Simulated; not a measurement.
# Ag: competing structures

Method: DFT PBEsol, scalar-relativistic, plane waves, PAW. All cells share a 420 eV cutoff and Γ-centred k meshes spaced at most 0.3 Å⁻¹ (0.19 for metals, 2π included).

Temperature and zero-point effects are left out. Only the structures computed here compete, so a lower one can exist. For metals, differences of a few meV/atom aren't resolved. No run is spin-polarised.

```
 #                    started from         space group  atoms  V (Å³/atom)  ΔE (meV/atom)  gap on mesh (eV)
 1                   database cell     Fm-3m (No. 225)      1         16.7              0              0.00
 2                   database cell  P6_3/mmc (No. 194)      4         16.7              5              0.00
 3                   database cell      R-3m (No. 166)      3         16.7              6              0.00
 4                   database cell  P6_3/mmc (No. 194)      2         16.7              8              0.00
 5     alpha-gallium type, changed    I4/mmm (No. 139)      1         16.8             39              0.00
 6                   database cell     Im-3m (No. 229)      1         16.8             42              0.00
 7                      omega type    P6/mmm (No. 191)      3         17.0             79              0.00
 8        beta-tungsten (A15) type     Pm-3n (No. 223)      8         17.2            114              0.00
 9  black phosphorus type, changed       Fmmm (No. 69)      2         17.5            143              0.00
10           simple hexagonal type    P6/mmm (No. 191)      1         18.1            226              0.00
11                   beta-tin type  I4_1/amd (No. 141)      2         18.4            289              0.00
12               simple cubic type     Pm-3m (No. 221)      1         19.3            402              0.00
13       alpha-boron type, changed      R-3m (No. 166)     12         22.0            533              0.00
14                    diamond type     Fd-3m (No. 227)      2         27.5            990              0.00
```

The first two are tied within the noise. The first: Space group Fm-3m (No. 225), cubic, a = 4.054 Å. Around Ag lie 12 Ag at 2.87 Å.

```xyz
1
Lattice="0.0000 2.0272 2.0272 2.0272 0.0000 2.0272 2.0272 2.0272 0.0000" Properties=species:S:1:pos:R:3 pbc="T T T"
Ag    0.0000    0.0000    0.0000
```

The second: Space group P6_3/mmc (No. 194), hexagonal, a = 2.871 Å, c = 9.338 Å. Ag on Wyckoff site c (2 atoms of the primitive cell) has 12 Ag at 2.86–2.87 Å; Ag on Wyckoff site a (2 atoms of the primitive cell) has 12 Ag at 2.86–2.87 Å.

Timing: 30 of the runs behind this (PBEsol cell relaxation) took 4 s to 11 min of wall time each (median 36 s), on 1 to 4 threads of various AMD EPYC, Arm Neoverse and Intel Xeon processors (where recorded). Launch command of the longest: `dft run input.yaml --threads 1 --pin off --max-ram 2560MiB --backend cpu --events-out ev --progress --plain --runs-dir out`. Some hosts were shared with other jobs. The program was a development build.
